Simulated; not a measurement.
Crystal: FePt (Tetraferroplatinum).

```
Pt Fe
1.0
     2.72350    0.00000    0.00000
     0.00000    2.72350    0.00000
     0.00000    0.00000    3.72000
Pt Fe
1 1
Direct
  0.50000 0.50000 0.50000
  0.00000 0.00000 0.00000
```

Base run:

| Quantity | Value |
| --- | --- |
| Program | unnamed code |
| Functional | r2SCAN |
| Potentials or basis | all-electron LAPW, scalar-relativistic |
| Cutoff | 282 eV |
| Density cutoff | 1128 eV |
| Basis error allowed | 0.001 eV/atom |
| k mesh | 10 × 10 × 7 |
| Occupations | fermi-dirac, width 0.05 eV |
| Spin | collinear spin, ferromagnetic start |
| Starting moments | [0.0, 3.0] μB |

Its results: pressure 2.4 GPa; net moment 3.60 μB per cell; site moments Pt +0.40; Fe +3.30 μB.

**Question.** After a change of settings the same cell gave: pressure 8.4 GPa; net moment 3.31 μB per cell; site moments Pt +0.38; Fe +3.00 μB. Which change was it?
A. functional from r2SCAN to revPBE
B. functional from r2SCAN to LDA
C. functional from r2SCAN to PBE; occupations from fermi-dirac, width 0.05 eV to gaussian, width 0.025 eV
D. functional from r2SCAN to RPBE

**Answer.** D.

Not every run made on this cell is shown here.

Run times: 15 timed runs behind this (inputs of 2 atoms) took 41 s to 1.8 min of wall time each (median 48 s), on 2 threads of various Arm Neoverse and Intel Xeon processors. For example: LDA band structure, 48 s; r2SCAN band structure, 1.8 min. This isn't a like-for-like benchmark. The hosts were shared, and the program was a development build.
